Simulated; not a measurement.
# Structures of Ta₂CS₂: which is lowest?

Plane-wave DFT with scalar-relativistic PAW potentials, cutoff 420 eV, Γ-centred meshes chosen by cell and gap, Gaussian smearing with energies taken to zero width. Every cell was relaxed (cell and atoms) in a run of its own, within the symmetry of its start. Functional: PBE+D3(BJ).

Relaxed structures (starts from databases or built by putting these elements on another compound's sites):
A. R-3m, 5 atoms in the computed cell, a = 3.258 Å, c = 25.128 Å; sites (symmetry × multiplicity) Ta 3m × 6, C -3m × 3, S 3m × 6; start: database
B. P-3m1, 5 atoms in the computed cell, a = 3.254 Å, c = 8.445 Å; sites (symmetry × multiplicity) Ta 3m. × 2, C -3m. × 1, S 3m. × 2; start: database

**Question.** Rank them by energy. Could pressure change the order?

**Answer.**
| structure | group | E − E(lowest) (meV/atom) | V (Å³/atom) | gap on mesh (eV) |
| --- | --- | --- | --- | --- |
| A | R-3m | 0.0 | 15.39 | 0.00 |
| B | P-3m1 | 0.8 | 15.49 | 0.00 |

A and B are level within the 5 meV/atom that separate runs leave open. The two lowest differ in volume by under 3 %, too little for a first-order estimate of what pressure does to that pair (other pairs aren't weighed here). Other structures may lie lower than all of these, and vibrations aren't counted.

Spin-orbit coupling is left out, which matters for the bands of heavy elements.

Of two timed runs behind this (PBE+D3(BJ) cell relaxation; inputs of 5 atoms), the shorter took 21 s of wall time and the longer 3.9 min, on 1 to 2 threads of Intel Xeon Platinum 8488C (Sapphire Rapids), where recorded. Launch command of the longer: `dft run input.yaml --threads 1 --pin off --max-ram 3072MiB --backend cpu --events-out ev --progress --plain --runs-dir out`. Some hosts were shared, so the times are rough. The program was a development build.
